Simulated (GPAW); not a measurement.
Runs of GPAW 26.7.0 on WS2 (Tungstenite). Symmetry: P6_3/mmc, No. 194, hexagonal system. Conventional cell: a = 3.180 Å, b = 3.180 Å, c = 12.500 Å, α = 90.00°, β = 90.00°, γ = 120.00°. W (site symmetry -6m2) is surrounded by 6 S at 2.41 Å. Around S (site symmetry 3m) lie 3 W at 2.41 Å. 

```csv
task,level,potentials or basis,spin,cell,k mesh,cutoff (eV),optimizer,fmax,max steps,band path,band points,gap on the mesh (eV),pressure (GPa),largest force (eV/Å)
relaxation of cell and atoms,BP86+D4,"PAW data sets generated in the run's folder for this functional, pw",off,relaxed,6 × 6 × 2,600,FIRE,0.01 eV/Å,60,-,-,0.70,-0.1,-
band structure,PBEsol,"PAW data sets generated in the run's folder for this functional, pw","SOC, no magnetisation",as given,6 × 6 × 2,600,-,-,-,"GMKGALHA,LM,KH",100,0.96,(b),0.14
band structure,M06-L,"GPAW PAW data sets (gpaw-data 1.2.1), pw","SOC, no magnetisation",as given,6 × 6 × 2,600,-,-,-,"GMKGALHA,LM,KH",80,(c),(a),0.29
phonons,PBE,"GPAW PAW data sets (gpaw-data 1.2.1), pw",off,relaxed,7 × 7 × 2,510,-,-,-,-,-,1.66,0.0,-
single point,PBEsol,"PAW data sets generated in the run's folder for this functional, pw",off,"atoms moved at random, drawn with an rms of 0.05 Å",10 × 10 × 3,600,-,-,-,-,-,1.06,0.2,1.35
```

Alike in all rows: smearing fermi-dirac 0.05 eV.

Problem. Fill in the values left out.

Solution. (a) -2.1; (b) -2.8; (c) 1.03.

Caveats: spin-orbit coupling is left out, which moves the levels of the heavy elements (some runs); spin-orbit coupling was added after a scalar SCF, so levels and gaps hold it while energy, forces, pressure and moments don't (some runs); this program's spin-orbit splittings come out too wide for heavy elements (some runs); an odd mesh through Γ misses points on the zone boundary, where band edges often lie (some runs); the real-space grid changes only in steps as the cell moves (some runs); this functional lacks dispersion, which binds the layers, so the pressure and a relaxed spacing across them are unreliable (some runs); the PAW data sets were made with another functional, which shifts forces and pressure a little (some runs).

A k mesh can miss the band edges, and rows without SOC leave out spin-orbit coupling on W.

Wall-clock times: PBEsol band structure (6 atoms), 2.4 min on one thread; PBEsol single point (6 atoms), 4.5 min on 4 MPI ranks; M06-L band structure (6 atoms), 5.8 min on one thread; BP86+D4 cell relaxation (6 atoms), 18 min on one thread; PBE phonon run, 31 min on one thread. They ran on various AMD EPYC and Arm Neoverse processors. Each time covers all that its run computed. The hosts were shared with other jobs.
